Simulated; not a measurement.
Crystal: YCrO4.

```
Y Cr O
1.0
    -3.55600    3.55600    3.12550
     3.55600   -3.55600    3.12550
     3.55600    3.55600   -3.12550
Y Cr O
2 2 8
Direct
  0.75000 0.25000 0.50000
  0.00000 0.00000 0.00000
  0.25000 0.75000 0.50000
  0.50000 0.50000 0.00000
  0.66800 0.85000 0.18200
  0.60000 0.91800 0.68200
  0.66800 0.48600 0.81800
  0.23600 0.91800 0.31800
  0.08200 0.76400 0.68200
  0.15000 0.33200 0.81800
  0.08200 0.40000 0.31800
  0.51400 0.33200 0.18200
```

| Property | Result |
| --- | --- |
| Program | unnamed code |
| Task | relaxation of cell and atoms |
| Functional | PBEsol |
| Potentials or basis | built-in PAW |
| Cutoff | 420 eV (not typed: the program's choice for these potentials) |
| k mesh | 6 × 6 × 6 |
| Occupations | fermi-dirac, width 0.05 eV |
| Spin | collinear spin, ferromagnetic start |
| Starting moments | [0.0, 0.0, 3.0, 3.0, 0.0, 0.0, 0.0, 0.0, 0.0, 0.0, 0.0, 0.0] μB |

At the start: volume 13.17 Å³/atom.

Problem. How do energy, volume and symmetry change on relaxing?

Solution. It ends after 9 steps and the volume is 12.98 Å³/atom (-1.5 %); space group I4_1/amd (No. 141, to 0.05 Å); moment 2.00 μB per cell.

Step by step:
```csv
step,energy change (eV),largest force (eV/Å),volume (Å³)
1,0.0000,1.2981,158.09
2,-0.1357,0.1624,151.83
3,-0.1832,0.1436,155.31
4,-0.1856,0.0383,155.75
5,-0.1862,0.0238,155.77
6,-0.1862,0.0001,155.80
7,-0.1776,0.0002,155.80
8,-0.1780,0.0003,155.71
9,-0.1777,0.0003,155.71
```

Final structure:
```cif
data_structure
_symmetry_space_group_name_H-M 'P 1'
_symmetry_Int_Tables_number 1
_cell_length_a 5.8929
_cell_length_b 5.8929
_cell_length_c 5.8929
_cell_angle_alpha 106.052
_cell_angle_beta 106.052
_cell_angle_gamma 116.551
_cell_volume 155.71
loop_
_atom_site_label
_atom_site_type_symbol
_atom_site_fract_x
_atom_site_fract_y
_atom_site_fract_z
_atom_site_occupancy
Y1 Y 0.75000 0.25000 0.50000 1
Y2 Y 0.00000 0.00000 0.00000 1
Cr1 Cr 0.25000 0.75000 0.50000 1
Cr2 Cr 0.50000 0.50000 0.00000 1
O1 O 0.67465 0.85792 0.18327 1
O2 O 0.60792 0.92465 0.68327 1
O3 O 0.67465 0.49139 0.81673 1
O4 O 0.24139 0.92465 0.31673 1
O5 O 0.07535 0.75861 0.68327 1
O6 O 0.14208 0.32535 0.81673 1
O7 O 0.07535 0.39208 0.31673 1
O8 O 0.50861 0.32535 0.18327 1
```

Caveat: the plane-wave basis is chosen anew once the cell has moved, so the energies of steps on either side of that aren't comparable; the pressure holds a Pulay correction of +0.7 GPa for the finite cutoff; only a ferromagnetic start was run, and an antiferromagnetic order may lie lower in energy; the PAW data sets come from PBE, with cores solved anew for the run's functional, which leaves a small shift of forces and pressure.

Cost: the PBEsol cell relaxation behind this (12 atoms in its input) took 2.7 min on 4 threads of AMD EPYC 7R43 (Zen 3), with a peak memory of 0.92 GiB. Command: `dft run input.yaml --threads 4 --pin off --max-ram 11264MiB --backend cpu --events-out ev --progress --plain --runs-dir out`. The host was shared, and the program was a development build.
